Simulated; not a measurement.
## GaN: the effect of functional

GaN:

```
Ga N
1.0
     3.24237    0.00000    0.00000
    -1.62118    2.80797    0.00000
     0.00000    0.00000    5.26732
Ga N
2 2
Direct
  0.66667 0.33333 0.50000
  0.33333 0.66667 0.00000
  0.66667 0.33333 0.87500
  0.33333 0.66667 0.37500
```

The cell isn't the ideal one: volume scaled by 1.06.

Alike in all runs:

```yaml
Program: an electronic-structure code
Task: single point
Potentials_or_basis: all-electron LAPW, scalar-relativistic
Cutoff: 379 eV (chosen from the basis error)
Basis_error_allowed: 0.002 eV/atom
k_mesh: 10 × 10 × 5
Occupations: fermi-dirac, width 0.05 eV
Spin: no spin polarisation
```

**Question.** One run gave: gap on the mesh 1.54 eV; pressure -8.9 GPa; largest force 0.12 eV/Å. Which functional did it use?
A. LDA
B. PBEsol
C. r2SCAN

**Answer.** B.

```tsv
functional	gap on the mesh (eV)	pressure (GPa)	largest force (eV/Å)
LDA	1.58	-13.6	0.11
PBEsol	1.54	-8.9	0.12
r2SCAN	1.99	-9.2	0.12
```

Runs at the PBE level aren't shown here.

Wall times with 4 atoms in the input: LDA single point, 22 s; PBEsol single point, 24 s; r2SCAN single point, 25 s. They ran on 2 threads of Arm Neoverse V2. The times give a sense of scale, and aren't a controlled comparison. The hosts were shared, and the program was a development build.
